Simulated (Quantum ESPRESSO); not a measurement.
# HfS2 (P-3m1) in Quantum ESPRESSO: further runs, part 2 of 2

Quantum ESPRESSO 7.5. The steps go on from the part before.

## 3. Wannier functions, PBEsol

pw.in

```
&CONTROL
  calculation = 'scf'
  prefix = 'pwscf'
  outdir = './tmp'
  pseudo_dir = './pseudo'
  tprnfor = .true.
  tstress = .true.
  disk_io = 'low'
/
&SYSTEM
  ibrav = 0
  nat = 3
  ntyp = 2
  ecutwfc = 58
  nbnd = 19
  occupations = 'smearing'
  smearing = 'fd'
  degauss = 0.00367493
/
&ELECTRONS
  conv_thr = 6d-10
  electron_maxstep = 120
  mixing_beta = 0.5
/
ATOMIC_SPECIES
Hf   178.4900 Hf.upf
S     32.0600 S.upf
CELL_PARAMETERS angstrom
   3.6396641800    0.0000000000    0.0000000000
  -1.8198320900    3.1520416411    0.0000000000
   0.0000000000    0.0000000000    6.0555624700
ATOMIC_POSITIONS crystal
Hf     0.0000000000    0.0000000000    0.0000000000
S      0.3333333333    0.6666666667    0.2360479500
S      0.6666666667    0.3333333333    0.7639520500
K_POINTS automatic
6 6 4 0 0 0
```

nscf.in

```
&CONTROL
  calculation = 'nscf'
  prefix = 'pwscf'
  outdir = './tmp'
  pseudo_dir = './pseudo'
  disk_io = 'low'
/
&SYSTEM
  ibrav = 0
  nat = 3
  ntyp = 2
  ecutwfc = 58
  nbnd = 32
  occupations = 'smearing'
  smearing = 'fd'
  degauss = 0.00367493
  nosym = .true.
  noinv = .true.
/
&ELECTRONS
  conv_thr = 1d-09
  electron_maxstep = 120
  mixing_beta = 0.5
  diago_full_acc = .true.
/
ATOMIC_SPECIES
Hf   178.4900 Hf.upf
S     32.0600 S.upf
CELL_PARAMETERS angstrom
   3.6396641800    0.0000000000    0.0000000000
  -1.8198320900    3.1520416411    0.0000000000
   0.0000000000    0.0000000000    6.0555624700
ATOMIC_POSITIONS crystal
Hf     0.0000000000    0.0000000000    0.0000000000
S      0.3333333333    0.6666666667    0.2360479500
S      0.6666666667    0.3333333333    0.7639520500
K_POINTS crystal
75
  0.00000000   0.00000000   0.00000000 1.33333333e-02
  0.00000000   0.00000000   0.33333333 1.33333333e-02
  0.00000000   0.00000000   0.66666667 1.33333333e-02
  0.00000000   0.20000000   0.00000000 1.33333333e-02
  0.00000000   0.20000000   0.33333333 1.33333333e-02
  0.00000000   0.20000000   0.66666667 1.33333333e-02
[... 67 lines left out ...]
  0.80000000   0.80000000   0.33333333 1.33333333e-02
  0.80000000   0.80000000   0.66666667 1.33333333e-02
```

pw2wan.in

```
&INPUTPP
  prefix = 'pwscf'
  outdir = './tmp'
  seedname = 'w'
  write_mmn = .true.
  write_amn = .true.
/
```

bands.in

```
&CONTROL
  calculation = 'bands'
  prefix = 'pwscf'
  outdir = './tmp'
  pseudo_dir = './pseudo'
  disk_io = 'low'
/
&SYSTEM
  ibrav = 0
  nat = 3
  ntyp = 2
  ecutwfc = 58
  nbnd = 32
  occupations = 'smearing'
  smearing = 'fd'
  degauss = 0.00367493
/
&ELECTRONS
  conv_thr = 1d-08
  electron_maxstep = 120
  mixing_beta = 0.5
  diago_full_acc = .true.
/
ATOMIC_SPECIES
Hf   178.4900 Hf.upf
S     32.0600 S.upf
CELL_PARAMETERS angstrom
   3.6396641800    0.0000000000    0.0000000000
  -1.8198320900    3.1520416411    0.0000000000
   0.0000000000    0.0000000000    6.0555624700
ATOMIC_POSITIONS crystal
Hf     0.0000000000    0.0000000000    0.0000000000
S      0.3333333333    0.6666666667    0.2360479500
S      0.6666666667    0.3333333333    0.7639520500
K_POINTS crystal
87
  0.00000000   0.00000000   0.00000000 1
  0.04166700   0.00000000   0.00000000 1
  0.08333300   0.00000000   0.00000000 1
  0.12500000   0.00000000   0.00000000 1
  0.16666700   0.00000000   0.00000000 1
  0.20833300   0.00000000   0.00000000 1
[... 79 lines left out ...]
  0.33333300   0.33333300   0.41666700 1
  0.33333300   0.33333300   0.50000000 1
```

w.win

```
num_wann = 17
num_bands = 28
guiding_centres = true
dis_froz_max = 10.76
dis_num_iter = 600
dis_mix_ratio = 0.5
dis_conv_tol = 1.0d-9
num_iter = 400
conv_tol = 1.0d-9
conv_window = 4
num_print_cycles = 40
fermi_energy = 7.1833
bands_plot = true
write_hr = true
mp_grid = 5 5 3
exclude_bands = 1-4
begin projections
Hf: s;p;d
S: s;p
end projections
begin unit_cell_cart
ang
  3.6396641800   0.0000000000   0.0000000000
 -1.8198320900   3.1520416411   0.0000000000
  0.0000000000   0.0000000000   6.0555624700
end unit_cell_cart
begin atoms_frac
Hf   0.0000000000   0.0000000000   0.0000000000
S    0.3333333333   0.6666666667   0.2360479500
S    0.6666666667   0.3333333333   0.7639520500
end atoms_frac
begin kpoint_path
G   0.0000000000   0.0000000000   0.0000000000  M   0.5000000000   0.0000000000   0.0000000000
M   0.5000000000   0.0000000000   0.0000000000  K   0.3333333333   0.3333333333   0.0000000000
K   0.3333333333   0.3333333333   0.0000000000  G   0.0000000000   0.0000000000   0.0000000000
G   0.0000000000   0.0000000000   0.0000000000  A   0.0000000000   0.0000000000   0.5000000000
A   0.0000000000   0.0000000000   0.5000000000  L   0.5000000000   0.0000000000   0.5000000000
L   0.5000000000   0.0000000000   0.5000000000  H   0.3333333333   0.3333333333   0.5000000000
H   0.3333333333   0.3333333333   0.5000000000  A   0.0000000000   0.0000000000   0.5000000000
L   0.5000000000   0.0000000000   0.5000000000  M   0.5000000000   0.0000000000   0.0000000000
K   0.3333333333   0.3333333333   0.0000000000  H   0.3333333333   0.3333333333   0.5000000000
end kpoint_path
bands_num_points = 12
begin kpoints
  0.00000000   0.00000000   0.00000000
  0.00000000   0.00000000   0.33333333
  0.00000000   0.00000000   0.66666667
  0.00000000   0.20000000   0.00000000
  0.00000000   0.20000000   0.33333333
  0.00000000   0.20000000   0.66666667
[... 67 lines left out ...]
  0.80000000   0.80000000   0.33333333
  0.80000000   0.80000000   0.66666667
end kpoints
```

Potentials or basis: PseudoDojo 0.4.1 SR PBEsol standard.

On the command line:

```bash
$ OMP_NUM_THREADS=1 pw.x -in pw.in > pw.out
$ OMP_NUM_THREADS=1 pw.x -in nscf.in > nscf.out
$ wannier90.x -pp w
$ OMP_NUM_THREADS=1 pw2wannier90.x -in pw2wan.in > pw2wan.out
$ wannier90.x w
$ OMP_NUM_THREADS=1 pw.x -in bands.in > bands.out
```

pw.out:

```text
This program is part of the open-source Quantum ESPRESSO suite
     for quantum simulation of materials; please cite
[... 9 lines left out ...]
     --------------------
     sticks:   dense  smooth     PW     G-vecs:    dense   smooth      PW
     Sum         757     757    223                27991    27991    4477

     Using Slab Decomposition

     bravais-lattice index     =            0
     lattice parameter (alat)  =       6.8780  a.u.
     unit-cell volume          =     468.8181 (a.u.)^3
     number of atoms/cell      =            3
     number of atomic types    =            2
     number of electrons       =        24.00
     number of Kohn-Sham states=           19
     kinetic-energy cutoff     =      58.0000  Ry
     charge density cutoff     =     232.0000  Ry
     scf convergence threshold =      6.0E-10
     mixing beta               =       0.5000
     number of iterations used =            8  plain     mixing
     Exchange-correlation= PBESOL
                           (   1   4  10   8   0   0   0)

     celldm(1)=   6.877968  celldm(2)=   0.000000  celldm(3)=   0.000000
     celldm(4)=   0.000000  celldm(5)=   0.000000  celldm(6)=   0.000000

     crystal axes: (cart. coord. in units of alat)
               a(1) = (   1.000000   0.000000   0.000000 )
               a(2) = (  -0.500000   0.866025   0.000000 )
               a(3) = (   0.000000   0.000000   1.663770 )

     reciprocal axes: (cart. coord. in units 2 pi/alat)
               b(1) = (  1.000000  0.577350 -0.000000 )
               b(2) = (  0.000000  1.154701  0.000000 )
               b(3) = (  0.000000 -0.000000  0.601045 )

     PseudoPot. # 1 for Hf read from file:
     Hf.upf
     Pseudo is Norm-conserving + core correction, Zval = 12.0
     Generated using ONCVPSP code by D. R. Hamann
     Using radial grid of 1656 points,  8 beta functions with:
                l(1) =   0
                l(2) =   0
                l(3) =   1
                l(4) =   1
                l(5) =   2
                l(6) =   2
                l(7) =   3
                l(8) =   3

     PseudoPot. # 2 for S  read from file:
     S.upf
     Pseudo is Norm-conserving + core correction, Zval =  6.0
     Generated using ONCVPSP code by D. R. Hamann
     Using radial grid of 1146 points,  6 beta functions with:
[... 53 lines left out ...]

     Self-consistent Calculation

     iteration #  1     ecut=    58.00 Ry     beta= 0.50
     Davidson diagonalization with overlap
     ethr =  1.00E-02,  avg # of iterations =  4.7

     Threshold (ethr) on eigenvalues was too large:
     Diagonalizing with lowered threshold

     Davidson diagonalization with overlap
     ethr =  8.04E-04,  avg # of iterations =  1.6

     total energy              =    -157.13415443 Ry
     estimated scf accuracy    <       0.19177173 Ry
[... 19 lines left out ...]
     total energy              =    -157.18125752 Ry
     estimated scf accuracy    <       0.00072495 Ry

     iteration #  5     ecut=    58.00 Ry     beta= 0.50
     Davidson diagonalization with overlap
     c_bands:  1 eigenvalues not converged
     ethr =  3.02E-06,  avg # of iterations =  6.1

     total energy              =    -157.18132093 Ry
     estimated scf accuracy    <       0.00008446 Ry

     iteration #  6     ecut=    58.00 Ry     beta= 0.50
     Davidson diagonalization with overlap
     ethr =  3.52E-07,  avg # of iterations =  2.5
[... 25 lines left out ...]
     iteration # 10     ecut=    58.00 Ry     beta= 0.50
     Davidson diagonalization with overlap
     ethr =  1.44E-11,  avg # of iterations =  2.1

     End of self-consistent calculation

          k = 0.0000 0.0000 0.0000 (  3489 PWs)   bands (ev):

   -55.3232 -23.9772 -23.8663 -23.8663  -6.3553  -4.6764   2.0459   3.8735
     3.8735   6.5775   6.6111   6.6111   8.6066   8.6066   9.2827  11.9829
    12.1969  12.1969  12.3927
[... 45 lines left out ...]
   -55.3185 -24.0114 -23.9487 -23.8991  -5.2771  -4.8789   2.4269   3.1129
     4.1529   4.4491   5.5482   5.7681   7.9510  10.3075  10.5425  12.2844
    12.4184  13.2137  13.8030

          k = 0.0000-0.5774 0.0000 (  3498 PWs)   bands (ev):

   -55.3169 -24.0585 -23.9392 -23.9100  -5.0994  -4.6648   1.8039   3.7669
     4.1893   4.2257   4.8721   5.4003   7.9024  10.6516  10.6580  12.9180
    13.0955  13.1774  14.5647

          k = 0.0000-0.5774 0.1503 (  3496 PWs)   bands (ev):

   -55.3169 -24.0585 -23.9393 -23.9100  -5.1304  -4.6232   1.7598   3.4689
     4.1321   4.3065   5.3251   5.4919   7.8484  10.6525  10.6681  12.4377
    12.8566  13.5338  13.9539

          k = 0.0000-0.5774-0.3005 (  3500 PWs)   bands (ev):

   -55.3169 -24.0585 -23.9393 -23.9100  -5.1572  -4.5857   1.7127   3.2953
     4.0813   4.3468   5.5781   5.7321   7.7555  10.6463  10.6933  12.3496
    12.6546  12.9848  14.2396

          k = 0.1667 0.2887 0.0000 (  3481 PWs)   bands (ev):
[... 61 lines left out ...]
   -55.3185 -24.0114 -23.9487 -23.8991  -5.2748  -4.8894   2.6038   3.2551
     4.1872   4.2176   5.4351   5.4405   8.0499  10.2904  10.4216  12.6901
    12.8893  13.2257  14.6457

          k =-0.1667 0.4811-0.1503 (  3492 PWs)   bands (ev):

   -55.3169 -24.0336 -23.9403 -23.9345  -4.9787  -4.7977   2.2795   3.2414
     4.0631   4.4031   4.6585   5.2441   8.7974  10.0005  10.6296  12.1256
    13.5403  13.7119  14.6618

     the Fermi energy is     7.2011 ev

!    total energy              =    -157.18134249 Ry
     estimated scf accuracy    <          8.8E-12 Ry
     smearing contrib. (-TS)   =      -0.00000009 Ry
     internal energy E=F+TS    =    -157.18134240 Ry

     The total energy is F=E-TS. E is the sum of the following terms:
     one-electron contribution =     -60.18930253 Ry
     hartree contribution      =      37.02600106 Ry
     xc contribution           =     -40.90130043 Ry
     ewald contribution        =     -93.11674049 Ry

     convergence has been achieved in  10 iterations

     Forces acting on atoms (cartesian axes, Ry/au):

     atom    1 type  1   force =     0.00000000    0.00000000    0.00000000
     atom    2 type  2   force =     0.00000000    0.00000000   -0.00194987
     atom    3 type  2   force =    -0.00000000    0.00000000    0.00194987

     Total force =     0.002758     Total SCF correction =     0.000001

     Computing stress (Cartesian axis) and pressure

          total   stress  (Ry/bohr**3)                   (kbar)     P=      -15.78
  -0.00014053  -0.00000000   0.00000000          -20.67       -0.00        0.00
   0.00000000  -0.00014053   0.00000000            0.00      -20.67        0.00
   0.00000000   0.00000000  -0.00004070            0.00        0.00       -5.99

=------------------------------------------------------------------------------=
   JOB DONE.
=------------------------------------------------------------------------------=
```

Hardware: 1 thread of Arm Neoverse V1, shared host.

What came out:

| Quantity | Value |
| --- | --- |
| Free energy | -2138.5611 eV |
| Pressure | -1.6 GPa |
| Largest force | 0.050 eV/Å |
| Band gap on the k mesh | 1.14 eV, indirect (least direct gap 1.92 eV) |
| Band gap along the path | 1.11 eV, indirect (least direct gap 1.92 eV) |
| Total Wannier spread | 25.53 Å² over 17 functions |
| RMS miss of the Wannier bands | 0.007 eV |

Forces in eV/Å, atoms in the order of the input:
```
Hf   0.000  0.000  0.000
S    0.000  0.000 -0.050
S    0.000  0.000  0.050
```

Levels at the corners of the path, in eV from the valence-band top:
| point | band 8 | band 9 | band 10 | band 11 | band 12 | band 13 | band 14 | band 15 | band 16 | band 17 |
| --- | --- | --- | --- | --- | --- | --- | --- | --- | --- | --- |
| Γ | -2.77 | -2.77 | -0.07 | -0.03 | -0.03 | 1.96 | 1.96 | 2.64 | 5.34 | 5.55 |
| M | -2.88 | -2.46 | -2.42 | -1.77 | -1.24 | 1.26 | 4.01 | 4.01 | 6.27 | 6.45 |
| K | -3.49 | -3.49 | -2.05 | -2.05 | -1.64 | 2.55 | 3.70 | 3.70 | 5.67 | 5.67 |
| Γ | -2.77 | -2.77 | -0.07 | -0.03 | -0.03 | 1.96 | 1.96 | 2.64 | 5.34 | 5.55 |
| A | -2.75 | -2.75 | -1.64 | -0.12 | -0.12 | 1.93 | 1.93 | 2.89 | 5.87 | 5.87 |
| L | -3.35 | -2.56 | -2.30 | -1.07 | -0.91 | 1.11 | 4.00 | 4.05 | 5.71 | 6.01 |
| H | -3.64 | -3.64 | -2.05 | -1.77 | -1.77 | 2.72 | 3.40 | 3.40 | 6.18 | 6.18 |
| A | -2.75 | -2.75 | -1.64 | -0.12 | -0.12 | 1.93 | 1.93 | 2.89 | 5.87 | 5.87 |
| L | -3.35 | -2.56 | -2.30 | -1.07 | -0.91 | 1.11 | 4.00 | 4.05 | 5.71 | 6.01 |
| M | -2.88 | -2.46 | -2.42 | -1.77 | -1.24 | 1.26 | 4.01 | 4.01 | 6.27 | 6.45 |
| K | -3.49 | -3.49 | -2.05 | -2.05 | -1.64 | 2.55 | 3.70 | 3.70 | 5.67 | 5.67 |
| H | -3.64 | -3.64 | -2.05 | -1.77 | -1.77 | 2.72 | 3.40 | 3.40 | 6.18 | 6.18 |

Wannier functions:
```
function  nearest atom  distance (Å)  spread (Å²)  on-site energy from the reference level (eV)
       1          1 Hf          1.02         2.13                                          3.52
       2          1 Hf          1.02         2.00                                          3.89
       3          1 Hf          1.01         2.16                                          3.55
       4          1 Hf          1.04         2.13                                          3.52
       5          1 Hf          1.02         2.00                                          3.91
       6          1 Hf          0.02         1.55                                          2.24
       7          1 Hf          0.01         1.53                                          2.23
       8          1 Hf          1.01         2.16                                          3.55
       9          1 Hf          0.11         1.92                                          1.67
      10           2 S          0.45         1.11                                         -2.70
      11           2 S          0.61         0.95                                         -1.63
      12           2 S          0.61         0.95                                         -1.63
      13           2 S          0.61         0.95                                         -1.68
      14           3 S          0.45         1.11                                         -2.71
      15           3 S          0.61         0.95                                         -1.63
      16           3 S          0.61         0.95                                         -1.63
      17           3 S          0.61         0.95                                         -1.66
```

Parts of the spread (Å²): invariant 20.51, diagonal 0.008, off-diagonal 5.02, total 25.53. Against the direct bands the interpolation misses by 7 meV (root mean square) and 37 meV at most, for states up to 1 eV over the reference level.

Caveat: spin-orbit coupling is left out, which moves the levels of the heavy elements; the Wannier minimisation didn't converge; this functional lacks dispersion, which binds the layers, so the pressure and a relaxed spacing across them are unreliable.

## 4. Against experiment

Step 3. Measured gap of HfS2: 1.96 eV (indirect; quoted in “Stress-Tuned Optical Transitions in Layered 1T-MX2 (M=Hf, Zr, Sn; X=S, Se) Crystals”, 2022, pmc:9565717). This calculation gives 1.11 eV (-0.85 eV). Spin-orbit coupling on Hf is left out. The value is that of PBEsol, without temperature or zero-point motion. Semilocal functionals fall short of measured gaps as a rule. The cell is a database's relaxed one, not the measured one, which moves gaps too.
